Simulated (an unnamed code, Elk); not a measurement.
Density of states of InHg

```cif
data_structure
_symmetry_space_group_name_H-M 'R-3m:H'
_symmetry_Int_Tables_number 166
_cell_length_a 3.5720
_cell_length_b 3.5720
_cell_length_c 13.1680
_cell_angle_alpha 90.000
_cell_angle_beta 90.000
_cell_angle_gamma 120.000
_cell_volume 145.50
loop_
_atom_site_label
_atom_site_type_symbol
_atom_site_symmetry_multiplicity
_atom_site_Wyckoff_symbol
_atom_site_fract_x
_atom_site_fract_y
_atom_site_fract_z
_atom_site_occupancy
In1 In 3 b 0.66667 0.33333 0.83333 1
Hg1 Hg 3 a 0.00000 0.00000 0.00000 1
```

The runs use the primitive cell with vectors (1.786, 1.031, 4.389), (-1.786, 1.031, 4.389), (0.000, -2.062, 4.389) Å, to which the k mesh refers.

The cell is COD entry 2106113, as deposited and not checked against the literature; nothing was relaxed.

No spin–orbit coupling, which matters for the heavy atoms here.

All numbers below come from DFT, PBE, all-electron APW+lo, Dirac cores, scalar-relativistic bands (Elk 11.2.3 with local patches).

Sampling and basis: a Γ-centred 11×11×11 k mesh, Fermi–Dirac smearing of 0.0272 eV, R·Kmax = 8 on the mean sphere radius, lmax = 10, no spin polarisation; the unnamed code's LAPW agrees with Elk's plain run of this crystal in finding no gap (where the two part, Elk's levels and gaps are left out).

States per eV and cell, averaged over 0.4 eV, from -9.8 to 5.9 eV, with energies (bin centres) from the Fermi level; empty bins are left out. The partial columns, the largest 3 alone, are parts inside the muffin-tin spheres by angular momentum, or the part between the spheres (interstitial), summed over atoms of an element.

| E (eV) | total | Hg d | interstitial | In p |
| --- | --- | --- | --- | --- |
| -9.7 | 0.05 | 0.00 | 0.03 | 0.00 |
| -9.3 | 0.18 | 0.01 | 0.08 | 0.00 |
| -8.9 | 0.30 | 0.02 | 0.13 | 0.00 |
| -8.5 | 0.60 | 0.15 | 0.21 | 0.01 |
| -8.1 | 2.23 | 1.32 | 0.46 | 0.02 |
| -7.7 | 4.11 | 3.25 | 0.53 | 0.05 |
| -7.4 | 10.47 | 9.36 | 0.81 | 0.08 |
| -7.0 | 8.00 | 7.26 | 0.51 | 0.04 |
| -6.6 | 1.83 | 1.50 | 0.18 | 0.02 |
| -6.2 | 0.60 | 0.27 | 0.15 | 0.02 |
| -5.8 | 0.58 | 0.19 | 0.17 | 0.02 |
| -5.4 | 0.63 | 0.15 | 0.21 | 0.03 |
| -5.0 | 0.67 | 0.13 | 0.23 | 0.03 |
| -4.7 | 0.66 | 0.11 | 0.23 | 0.03 |
| -4.3 | 0.68 | 0.11 | 0.23 | 0.04 |
| -3.9 | 0.66 | 0.09 | 0.23 | 0.04 |
| -3.5 | 0.65 | 0.08 | 0.23 | 0.04 |
| -3.1 | 0.68 | 0.06 | 0.25 | 0.05 |
| -2.7 | 0.74 | 0.06 | 0.28 | 0.06 |
| -2.3 | 0.60 | 0.04 | 0.23 | 0.06 |
| -2.0 | 0.59 | 0.03 | 0.24 | 0.06 |
| -1.6 | 0.68 | 0.04 | 0.29 | 0.09 |
| -1.2 | 0.70 | 0.04 | 0.31 | 0.10 |
| -0.8 | 0.66 | 0.03 | 0.30 | 0.10 |
| -0.4 | 0.72 | 0.04 | 0.33 | 0.11 |
| 0.0 | 0.79 | 0.04 | 0.37 | 0.13 |
| 0.4 | 0.80 | 0.04 | 0.37 | 0.13 |
| 0.7 | 0.91 | 0.05 | 0.40 | 0.14 |
| 1.1 | 0.88 | 0.05 | 0.39 | 0.14 |
| 1.5 | 0.74 | 0.04 | 0.33 | 0.12 |
| 1.9 | 0.70 | 0.04 | 0.31 | 0.12 |
| 2.3 | 0.91 | 0.05 | 0.42 | 0.16 |
| 2.7 | 1.13 | 0.06 | 0.53 | 0.22 |
| 3.1 | 1.10 | 0.06 | 0.52 | 0.22 |
| 3.4 | 1.04 | 0.05 | 0.49 | 0.21 |
| 3.8 | 1.03 | 0.05 | 0.48 | 0.21 |
| 4.2 | 1.05 | 0.05 | 0.49 | 0.22 |
| 4.6 | 1.03 | 0.05 | 0.48 | 0.22 |
| 5.0 | 0.98 | 0.05 | 0.45 | 0.21 |
| 5.4 | 0.96 | 0.05 | 0.44 | 0.20 |
| 5.8 | 0.93 | 0.04 | 0.43 | 0.19 |

Where is the centre of the filled Hg d states between -15 eV and the top of the filled states?

-7.13 eV from the Fermi level.

Wall times with 2 atoms in the input: unnamed code, 68 s on one thread of Arm Neoverse V1. Some hosts were shared with other jobs. The unnamed code was a development build.
